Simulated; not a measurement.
## Ga: largest V_zz and pressure against volume scale

Results calculated with an electronic-structure code, not measured. Periodic Kohn-Sham DFT of a crystal at fixed atoms, scaled to volume_scale times the given cell; pressure positive in compression, energy less spherical unpolarised free atoms, largest_vzz the field gradient of largest size among the nuclei.

The cell before it is scaled or strained (space group C2/c, No. 15):
```
cell vectors (Å)
   1.3830    -4.0265     0.0000
   1.3830     4.0265     0.0000
  -0.1175     0.0000     3.3299
atoms (fractions of the cell vectors)
Ga  0.86900  0.13100  0.25000
Ga  0.13100  0.86900  0.75000
```

Settings of every row: method frozen-core PAW; functional PBE; relativity scalar; k mesh 14x14x11; filling fermi-dirac; smearing width 0.03 eV; wave cutoff 420 eV; paw set soft_2.

Atom start moment: 0 on all atoms.

Limits: no gap: field gradients move with the k mesh.

```csv
row,volume scale,V (Å³/atom),largest V_zz (1e21 V/m^2),pressure (GPa)
1,0.94,17.43,2.875,5.949
2,0.95,17.616,2.837,5.153
3,0.96,17.801,2.803,4.391
4,0.98,18.172,2.719,2.982
5,0.99,18.358,2.681,2.337
6,1,18.543,2.643,1.731
7,1.01,18.728,2.609,1.166
8,1.02,18.914,2.576,0.64
9,1.04,19.285,?,?
10,1.05,19.47,2.481,-0.744
11,1.06,19.656,2.446,-1.154
```

Question: what largest V_zz and pressure should row 9 give?

Worked fit of largest V_zz. Take t = volume scale − 1. The shown rows have t = -0.06, -0.05, -0.04, -0.02, -0.01, 0, 0.01, 0.02, 0.05, 0.06. Least squares give largest V_zz = 2.6455 − 3.589 × t + 4.82 × t² 1e21 V/m^2; a straight line predicts inner rows, each left out in turn, worse (root mean square 0.0084 against 0.0034 1e21 V/m^2). The rows lie off it by -0.003, 0.000, 0.006, 0.000, -0.001, -0.003, -0.001, 0.000, 0.003, -0.002 (root mean square 0.0026 1e21 V/m^2). The withheld row has t = 0.04, so the fit gives 2.6455 − 3.589 × (0.04) + 4.82 × (0.04)² = 2.510 1e21 V/m^2.

The calculation gave 2.508 1e21 V/m^2. The fit lies 0.002 1e21 V/m^2 (0.47 % of the column's range) above it; its largest miss of a shown row is 0.006 1e21 V/m^2.

Worked fit of pressure. Take u = (V_r/V)^(2/3) − 1 with V_r = 18.45 Å³ an atom, which is twice the finite (Eulerian) strain; such expansions in the strain, on which the Birch-Murnaghan equation of state is built, carry the rest volume and the bulk modulus. The shown rows have u = 0.03864, 0.03132, 0.02416, 0.01017, 0.00334, -0.00335, -0.00992, -0.01642, -0.03524, -0.04133. Least squares give pressure = 2.0334 + 89.779 × u + 306.72 × u² GPa; a straight line predicts inner rows, each left out in turn, worse (root mean square 0.19 against 0.0075 GPa). The rows lie off it by -0.011, 0.007, 0.010, 0.004, 0.000, -0.005, -0.007, -0.002, 0.006, -0.001 (root mean square 0.0063 GPa). The pressure vanishes at u = -0.0247, or V = 19.16 Å³ an atom, and there the bulk modulus at fixed shape and fractions is B = −V dP/dV = (2/3)(1 + u) dP/du = 48.5 GPa. Letting shape and atoms relax would as a rule lower it, by much in layered, chain or molecular crystals. The withheld row has u = -0.02908, so the fit gives 2.0334 + 89.779 × (-0.02908) + 306.72 × (-0.02908)² = -0.318 GPa.

The calculation gave -0.31 GPa. The fit lies 0.008 GPa (2.6 % of the value, 0.11 % of the column's range) below it; its largest miss of a shown row is 0.011 GPa.

Timing: 11 timed runs behind this (inputs of 2 atoms) took 9.5 to 29 s of wall time each (median 23 s), on one thread of various Arm Neoverse and Intel Xeon processors. Launch command: `dft run input.yaml --threads 1 --pin off --max-ram 3072MiB --backend cpu --events-out ev --progress --plain --runs-dir out`. The hosts were shared with other jobs. The program was a development build.
